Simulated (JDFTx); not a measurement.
**K2Se under changes of volume**

One of the cells (37.690 Å³/atom); the others are scaled copies at fixed shape and fractional positions:

```xyz
3
Lattice="0.0000 3.8380 3.8380 3.8380 0.0000 3.8380 3.8380 3.8380 0.0000" Properties=species:S:1:pos:R:3 pbc="T T T"
Se    0.0000    0.0000    0.0000
K     5.7570    5.7570    5.7570
K     1.9190    1.9190    1.9190
```

| Property | Result |
| --- | --- |
| Program | JDFTx 1.7.0 (patched build) |
| Functional | PBE |
| Potentials or basis | PseudoDojo-SR-PBE-0.5-standard |
| Cutoff | 1170 eV |
| Density cutoff | 9361 eV |
| k mesh | 6 × 6 × 6 |
| Occupations | fermi-dirac, width 0.05 eV |
| Spin | no spin polarisation |

```csv
volume (Å³/atom),energy over the lowest point (meV/atom),pressure (GPa),gap on the mesh (eV)
35.428,16.21,1.7,2.29
36.182,9.25,1.2,2.24
36.936,?,?,?
37.690,1.34,0.5,2.15
38.444,0.00,0.1,2.11
39.197,0.17,-0.2,2.07
39.951,1.71,-0.5,2.03
```

Question: What does the run at 36.936 Å³/atom give?

Answer: Energy over the lowest point 4.36 meV/atom; pressure 0.8 GPa; gap on the mesh 2.20 eV.

Worked out: A Birch-Murnaghan fit of order 3 (a polynomial in V^(-2/3)) to the other rows has its minimum at 38.73 Å³/atom with B0 = V·E''(V) = 15.9 GPa and B' = 4.3. It gives 4.36 meV/atom at 36.936 Å³/atom, against the run's 4.36, and -dE/dV = 0.8 GPa, against 0.8. A straight line through the other rows of the gap, of slope -2.15 eV per unit of ln V, gives 2.20 eV, against the run's 2.20.

Energies are extrapolated to zero smearing.

A mesh can miss the band edges. Spin-orbit coupling on Se is left out.

Run times: 7 timed runs behind this (PBE equation of state; inputs of 3 atoms) needed 7.9 to 10 min of wall time each (median 8.1 min), on one thread of Arm Neoverse N1. Launch command: `jdftx -c 1 -i K2Se.in -o K2Se.out`. The hosts were shared with other jobs, which can slow a run.
